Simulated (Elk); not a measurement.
**Density of states of TbTe**

Space group Fm-3m (No. 225). a = 6.166 Å, b = 6.166 Å, c = 6.166 Å, α = 90.00°, β = 90.00°, γ = 90.00°
| atom | site | symmetry | x | y | z |
| --- | --- | --- | --- | --- | --- |
| Tb | 4a | m-3m | 0.0000 | 0.0000 | 0.0000 |
| Te | 4b | m-3m | 0.5000 | 0.0000 | 0.0000 |

The runs use the primitive cell with vectors (0.000, 3.083, 3.083), (3.083, 0.000, 3.083), (3.083, 3.083, 0.000) Å, to which the k mesh refers.

The cell is the one relaxed in the Materials Project (mp-1176), not relaxed further here; entries there can be hypothetical.

Semilocal functionals without a Hubbard term describe localised f shells poorly; where the shell is localised, the real material differs.

Runs of this kind can end on a higher state of the open shell or of the magnetic order, so this needn't be the ground state of the method.

No spin–orbit coupling, which matters for the heavy atoms here.

The calculation used DFT, PBE, all-electron APW+lo, Dirac cores, scalar-relativistic bands in Elk 11.2.3 with local patches.

The runs use a Γ-centred 9×9×9 k mesh, Fermi–Dirac smearing of 0.0272 eV, R·Kmax = 8 on the mean sphere radius, lmax = 10, spin-polarised from start moments Tb1 up, ending with a cell moment of 5.50 μB; no run of a second program bears this one out, and levels, gaps and moments can depend on Elk's basis and start.

States per eV and cell, averaged over 0.6 eV, from -12.5 to 6.4 eV, with energies (bin centres) from the Fermi level; empty bins are left out. The partial columns, the largest 3 alone, are parts inside the muffin-tin spheres by angular momentum, or the part between the spheres (interstitial), summed over atoms of an element and both spins.

```tsv
E (eV)	spin-up	spin-down	Tb f	interstitial	Tb d
-12.3	0.91	0.85	0.00	0.41	0.02
-11.7	0.74	0.81	0.00	0.34	0.02
-5.9	0.11	0.06	0.00	0.09	0.01
-5.3	0.73	0.54	0.02	0.63	0.05
-4.8	0.79	0.86	0.07	0.78	0.06
-4.2	4.44	0.66	3.18	0.87	0.14
-3.6	8.03	2.05	6.74	1.42	0.34
-3.0	2.82	0.88	1.96	0.70	0.16
-2.4	0.34	0.14	0.08	0.15	0.03
-1.9	0.04	0.00	0.01	0.01	0.00
-1.3	0.03	0.01	0.00	0.03	0.01
-0.7	0.16	0.23	0.07	0.19	0.10
-0.1	0.33	4.48	4.00	0.48	0.23
0.5	0.58	5.83	5.36	0.58	0.32
1.0	0.78	2.54	2.10	0.59	0.47
1.6	0.99	0.90	0.21	0.73	0.71
2.2	1.93	1.02	0.09	1.12	1.31
2.8	1.33	1.79	0.06	1.12	1.45
3.3	1.61	1.36	0.04	1.01	1.47
3.9	1.00	1.67	0.04	0.98	1.17
4.5	0.56	1.08	0.02	0.65	0.59
5.1	0.83	0.67	0.02	0.68	0.35
5.7	0.25	0.77	0.02	0.47	0.21
6.2	0.27	0.14	0.01	0.16	0.13
```

Question: Which of the resolved shells contributes most within 0.3 eV of the Fermi level?

Answer: Tb f, with 85 % of all states there; Tb d follows with 4 %.

Question: Where is the centre of the filled Tb f states between -15 eV and the top of the filled states?

Answer: -3.10 eV from the Fermi level.

The Elk run behind this (2 atoms in its input) took 5.1 min (wall time) on one thread (processor not recorded).
